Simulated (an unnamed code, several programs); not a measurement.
An 8-atom cell of GaO₂H (Pmn2_1) from a materials database, relaxed with PBE in the unnamed code (plane waves, PAW): the symmetry is Pmn2_1 (No. 31, orthorhombic); conventional cell a = 2.999 Å, b = 4.399 Å, c = 4.994 Å, 8.24 Å³ an atom. Ga has 6 O at 1.96–2.18 Å; H has 2 O at 1.02–1.57 Å; O has 1 H at 1.02 Å and 3 Ga at 2.06–2.18 Å; O has 1 H at 1.57 Å and 3 Ga at 1.96–1.98 Å. The cell was then scaled with its shape and fractional coordinates held, which makes it stiffer than a relaxed compression. No spin polarisation and no zero-point or thermal motion.

```csv
V (Å³/atom),E (meV/atom)
7.742,19.44
7.989,4.64
8.236,0.00
8.730,15.48
```

Question: Pass a cubic E = c₀ + c₁u + c₂u² + c₃u³, with u = V − 8.174 Å³, through these points.

Answer: c₀ = 0.29, c₁ = -9.203, c₂ = 74.489, c₃ = -15.8159 (meV and Å³).

Question: Where is the minimum, and what bulk modulus follows?

Answer: dE/du = 0 at u = +0.063, so V₀ = 8.24 Å³. B = V₀ d²E/dV² = 8.24 × (2c₂ + 6c₃u) = 8.24 × 142.995 = 1178 meV/Å³, and 1 meV/Å³ is 0.16022 GPa: 189 GPa. A third-order Birch-Murnaghan fit to all five points gives 8.24 Å³ and 187 GPa.

Question: Predict the energy and the pressure at the withheld volume, 8.483 Å³.

Answer: With u = +0.309: E ≈ 4.09 meV and P = −dE/dV ≈ -5.18 GPa. The run gives 4.05 meV and, from its stress, -5.14 GPa.

Timing: 5 of the runs behind this (PBE single point; inputs of 8 atoms) needed 4 to 5 s of wall time each (median 4.4 s), on 2 threads of Arm Neoverse V2. Launch command: `dft run input.yaml --threads 2 --pin off --max-ram 3686MiB --backend cpu --events-out ev --progress --plain --runs-dir out`. The hosts were shared, so the times are rough. The unnamed code was a development build.
